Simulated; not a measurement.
A plane-wave DFT run (scalar-relativistic PAW potentials unless the input names others): input and command.

```yaml
crystal:
  lattice:
    - [3.4398614491, 0.0, 0.0]
    - [-1.7199307245, 2.9790074004, 0.0]
    - [0.0, 0.0, 5.8436072977]
  atoms:
    - { symbol: W, position: [0.0, 0.0, 0.0] }
    - { symbol: S, position: [0.3333333333, 0.6666666667, 0.2562700249] }
    - { symbol: S, position: [0.6666666667, 0.3333333333, 0.7437299751] }
basis:
  ecutwfc: 420
kpoints:
  mp_grid: { grid: [15, 15, 8] }
hamiltonian:
  xc: pbesol
scf:
  occupations: { method: methfessel_paxton, width: 1.0 }
  max_iter: 75
output:
  forces: true
  eigenvalues: true
  stress: true
```

```bash
dft run input.yaml --threads 1 --pin off --max-ram 1331MiB --backend cpu --events-out ev --progress --plain --runs-dir out
```

Abridged log:
```
Basis set: ecut = 420 eV, 1147 PW (Γ), exchange–correlation on 48×48×80 points (8 copies of the dense FFT grid, shifted against one another)
Bands: 19, of which v1, the nominal top of the filled ones, is band 13 counted from 1 (12 counted from 0)
Symmetry: 12 space group operations
k-points: 192 of 1800
SCF iter   1: F=—  HF=-12027.703273 eV  |F-HF|=—  |Δ(HF+E_count)|=         —  Δρ=5.84e-3  dr2=2.72e-2  ethr=1.77e-3  ⟨swp⟩=5.0  Hψ=18503  notcnv=0
SCF iter   2: F=—  HF=-12027.699860 eV  |F-HF|=—  |Δ(HF+E_count)|=   3.41e-3  S|Δr|=    0.00e0  Δρ=2.29e-3  dr2=2.52e-3  ethr=1.05e-4  ⟨swp⟩=3.0  Hψ=7306  notcnv=0
SCF iter   3: F=—  HF=-12027.699123 eV  |F-HF|=—  |Δ(HF+E_count)|=   7.37e-4  S|Δr|=    0.00e0  Δρ=5.29e-4  dr2=1.92e-4  ethr=9.68e-6  ⟨swp⟩=2.1  Hψ=5443  notcnv=0
SCF iter   4: F=—  HF=-12027.699081 eV  |F-HF|=—  |Δ(HF+E_count)|=   4.18e-5  S|Δr|=    0.00e0  Δρ=1.22e-4  dr2=2.05e-5  ethr=7.40e-7  ⟨swp⟩=2.0  Hψ=4962  notcnv=0
SCF iter   5: F=—  HF=-12027.699050 eV  |F-HF|=—  |Δ(HF+E_count)|=   3.12e-5  S|Δr|=    0.00e0  Δρ=2.56e-5  dr2=2.93e-7  ethr=7.87e-8  ⟨swp⟩=2.2  Hψ=4923  notcnv=0
SCF iter   6: F=-12027.699050 eV  HF=-12027.699050 eV  |F-HF|=7.36e-9  |Δ(HF+E_count)|=   6.07e-9  S|Δr|=    0.00e0  Δρ=6.44e-6  dr2=2.27e-8  ethr=3.85e-10  ⟨swp⟩=6.5  Hψ=16976  notcnv=0
SCF 1 converged in 6 iterations: F = -12027.699050 eV  dr2 = 2.27e-8
SCF converged after 6 iterations
Stability not checked: this state was not tested for a lower state beside it, because cold or Methfessel-Paxton smearing, or corrected tetrahedra, fill the levels in a way that the test cannot read (fill_not_monotonic; see scf.lower_state_search)
Free energy (F): -12027.699050 eV
Harris-Foulkes:  -12027.699050 eV  (|F-HF|=7.36e-9)
Internal energy: -12027.707827 eV  (E = F + TS)
E sigma→0 (E₀):  -12027.701244 eV
Entropy (-TS):   0.008777 eV (2.926 meV/atom)
Fermi energy:    9.887516 eV
--- Forces (eV/Å), atoms counted from 1 ---
  atom   1  W      0.00000000     0.00000000     0.00000000
  atom   2  S      0.00000000     0.00000000    -0.83911353
  atom   3  S      0.00000000     0.00000000     0.83911353
--- Stress (GPa, compression-positive) ---
      -16.340327       0.000000       0.000000
        0.000000     -16.340327       0.000000
        0.000000       0.000000      -7.265810
  P = ⅓ Tr σ = -13.3155 GPa (-133.155 kbar)
```

Task: What should be changed?

Result: The fault is a smearing of electronvolts (scf.occupations: {"method": "gaussian", "width": 0.1} → {"method": "methfessel_paxton", "width": 1.0}, the first being the value of the sound run). Setting it back cures it. The run converged all the same, with an energy at zero smearing 12.55 meV/atom above the reference's, pressure -13.32 GPa, largest force 0.839 eV/Å, no gap on the mesh, so convergence alone doesn't show that an input is right. A reference run from the same start on usual settings converged with pressure -13.46 GPa, largest force 0.900 eV/Å, no gap on the mesh.

Run times: of two timed runs behind this (inputs of 3 atoms), the shorter took 17 s of wall time and the longer 19 s, on one thread (processor not recorded). Of these: PBEsol single point, 17 s. The program was a development build.
